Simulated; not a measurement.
NaBi:

```
Bi Na
1.0
     3.40520    0.00000    0.00000
     0.00000    3.40520    0.00000
     0.00000    0.00000    4.86714
Bi Na
1 1
Direct
  0.00000 0.00000 0.00000
  0.50000 0.50000 0.50000
```

The cell is a database's computed one.

* Program: an electronic-structure code
* Task: relaxation of cell and atoms
* Functional: revPBE
* Potentials or basis: built-in PAW
* Cutoff: 420 eV (not typed: the program's choice for these potentials)
* k mesh: 8 × 8 × 6
* Occupations: fermi-dirac, width 0.05 eV
* Spin: no spin polarisation

At the start: volume 28.22 Å³/atom.

**Question.** How do energy, volume and symmetry change on relaxing?

**Answer.** It ends after 5 steps and the volume is 29.98 Å³/atom (+6.2 %); space group P4/mmm (No. 123, to 0.05 Å).

Step by step:
```
step  energy change (eV)  largest force (eV/Å)  volume (Å³)
   1              0.0000                0.0000        56.44
   2             -0.0179                0.0000        59.04
   3             -0.0190                0.0000        59.83
   4             -0.0190                0.0000        59.95
   5             -0.0194                0.0000        59.95
```

Final structure:
```
CELL_PARAMETERS angstrom
3.47386 0.00000 0.00000
0.00000 3.47386 0.00000
0.00000 0.00000 4.96782
ATOMIC_POSITIONS crystal
Bi 0.00000 0.00000 0.00000
Na 0.50000 0.50000 0.50000
```

Caveat: the plane-wave basis is chosen anew once the cell has moved, so the energies of steps on either side of that aren't comparable; the PAW data sets come from PBE, with cores solved anew for the run's functional, which leaves a small shift of forces and pressure.

Timing: the revPBE cell relaxation behind this (2 atoms in its input) took 14 s (wall time) on 2 threads of Intel Xeon at 2.5 GHz (Skylake/Cascade Lake), with a peak memory of 0.4 GiB. The command was `dft run input.yaml --threads 2 --pin off --max-ram 5632MiB --backend cpu --events-out ev --progress --plain --runs-dir out`. The host was shared with other jobs. The program was a development build.
